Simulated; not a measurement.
Crystal: SrCo2As2.

```
Sr As Co
1.0
    -1.99076    1.99076    5.72436
     1.99076   -1.99076    5.72436
     1.99076    1.99076   -5.72436
Sr As Co
1 2 2
Cartesian
  0.0000 0.0000 0.0000
  0.0000 0.0000 7.4262
  0.0000 0.0000 4.0226
  1.9908 0.0000 2.8622
  0.0000 1.9908 2.8622
```

The cell is a database's computed one.

Alike in all runs: program unnamed; functional PBEsol; potentials or basis built-in PAW; cutoff 420 eV (not typed: the program's choice for these potentials); k mesh 9 × 9 × 9; occupations fermi-dirac, width 0.05 eV.

The same cell was started in several ways:

```csv
start,free energy over the lowest (meV/atom),net moment (μB),site or absolute moments (μB),gap
no spin polarisation,10.5,-,-,none (metal or under the smearing width)
"collinear spin, random start of up to 1.24 μB",0.0,1.11,Sr +0.01; As +0.00; Co +0.54,none (metal or under the smearing width)
"collinear spin, ferrimagnetic start of up to 2 μB",0.0,1.11,Sr +0.01; As +0.00; Co +0.54,none (metal or under the smearing width)
"collinear spin, ferromagnetic start of up to 3.5 μB",0.0,1.11,Sr +0.01; As +0.00; Co +0.54,none (metal or under the smearing width)
"collinear spin, ferromagnetic start of up to 2 μB",0.0,1.11,Sr +0.01; As +0.00; Co +0.54,none (metal or under the smearing width)
"collinear spin, antiferromagnetic start of up to 2 μB",0.0,1.11,Sr +0.01; As +0.00; Co +0.54,none (metal or under the smearing width)
```

Allowing spin polarisation gains 11 meV/atom. A still lower state may exist.

Caveats: the starting moments weren't kept (some runs).

Time and hardware: 6 timed runs behind this (PBEsol single point; inputs of 5 atoms) took 3.3 to 24 s of wall time each (median 16 s), on 2 threads of AMD EPYC 9R45 (Zen 5). Launch command: `dft run input.yaml --threads 2 --pin off --max-ram 5632MiB --backend cpu --events-out ev --progress --plain --runs-dir out`. The hosts were shared with other jobs. The program was a development build.
